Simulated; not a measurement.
Ba$_{2}$NaReO$_{6}$: single run

Launch command:

```bash
dft run input.yaml --threads 1 --pin off --max-ram 2560MiB --backend cpu --events-out ev --progress --plain --runs-dir out
```

Input:

```yaml
crystal:
  lattice:
    - [0.0, 4.167573, 4.167573]
    - [4.167573, 0.0, 4.167573]
    - [4.167573, 4.167573, 0.0]
  atoms:
    - { symbol: Na, position: [0.5, 0.5, 0.5] }
    - { symbol: Ba, position: [0.25, 0.25, 0.25] }
    - { symbol: Ba, position: [0.75, 0.75, 0.75] }
    - { symbol: Re, position: [0.0, 0.0, 0.0] }
    - { symbol: O, position: [0.776, 0.224, 0.224] }
    - { symbol: O, position: [0.224, 0.776, 0.224] }
    - { symbol: O, position: [0.224, 0.776, 0.776] }
    - { symbol: O, position: [0.776, 0.224, 0.776] }
    - { symbol: O, position: [0.224, 0.224, 0.776] }
    - { symbol: O, position: [0.776, 0.776, 0.224] }
  symmetry: { tolerance: 0.0003 }
kpoints:
  mp_grid: { grid: [4, 4, 4], shift: [0, 0, 0] }
magnetization:
  spin_polarized: false
scf:
  occupations: { method: fermi_dirac, width: 0.0123 }
  max_iter: 60
hamiltonian:
  pseudopotentials: { kind: paw }
  xc: lda+u
basis:
  ecutwfc: 500
output:
  forces: true
  stress: true
  eigenvalues: true
```

Origin of the cell: a database entry, scaled a little.

Output:

```
Error: YAML parse error: error: line 27 column 7: hamiltonian.xc: unknown variant `lda+u`, expected one of `lda`, `lda-pw`, `pw92`, `pbe`, `pbesol`, `rpbe`, `revpbe`, `blyp`, `pbe0`, `revpbe0`, `b3lyp`, `b3lyp5`, `hse06`, `wpbeh`, `hiss`, `lc_wpbe`, `cam_b3lyp`, `hf`, `r2scan`, `r2scanh`, `r2scan0`, `r2scan50`
  --> <input>:27:7
   |
25 | hamiltonian:
26 |   pseudopotentials: { kind: paw }
27 |   xc: lda+u
   |       ^ hamiltonian.xc: unknown variant `lda+u`, expected one of `lda`, `lda-pw`, `pw92`, `pbe`, `pbesol`, `rpbe`, `revpbe`, `blyp`, `pbe0`, `revpbe0`, `b3lyp`, `b3lyp5`, `hse06`, `wpbeh`, `hiss`, `lc_wpbe`, `cam_b3lyp`, `hf`, `r2scan`, `r2scanh`, `r2scan0`, `r2scan50`
28 | basis:
29 |   ecutwfc: 500
   |
```

Question: What is wrong with this input?

Answer: It holds an unknown functional: `hamiltonian.xc` typed as lda+u. The input was rejected before any iteration.

Timing: the run behind this (10 atoms in its input) lasted 0.04 s of wall time on one thread (processor not recorded). The program was a development build.
